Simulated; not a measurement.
The system is MnSe.

```
Se Mn
1.0
     0.00000    2.73429    2.73429
     2.73429    0.00000    2.73429
     2.73429    2.73429    0.00000
Se Mn
1 1
Cartesian
  2.7343 2.7343 2.7343
  0.0000 0.0000 0.0000
```

The cell is a database's computed one.

Base run:

```yaml
Program: an electronic-structure code
Functional: PBE
Potentials_or_basis: built-in PAW
Cutoff: "420 eV (not typed: the program's choice for these potentials)"
k_mesh: 7 × 7 × 7
Occupations: fermi-dirac, width 0.05 eV
Spin: collinear spin, ferromagnetic start
Starting_moments: "[0.0, 1.0] μB"
Fixed_moment: 1 μB
```

Its results: pressure -12.8 GPa; site moments Se -0.01; Mn +1.01 μB.

Q: The run is repeated on the same cell with these changes: fixed moment from 1 μB to 5 μB; moments at the start from [0.0, 1.0] to [0.0, 5.0]. What comes out?

A: Pressure 0.4 GPa; site moments Se +0.18; Mn +4.43 μB.

Caveats: the total moment is fixed, so each spin has its own Fermi level; a cell with one magnetic atom can't hold antiferromagnetic order, which such compounds often take; the thresholds are loose for stress.

Of two timed runs behind this (PBE single point; inputs of 2 atoms), the shorter took 1.8 s of wall time and the longer 2.9 s, on 2 threads of Arm Neoverse V1. The hosts were shared, and the program was a development build.
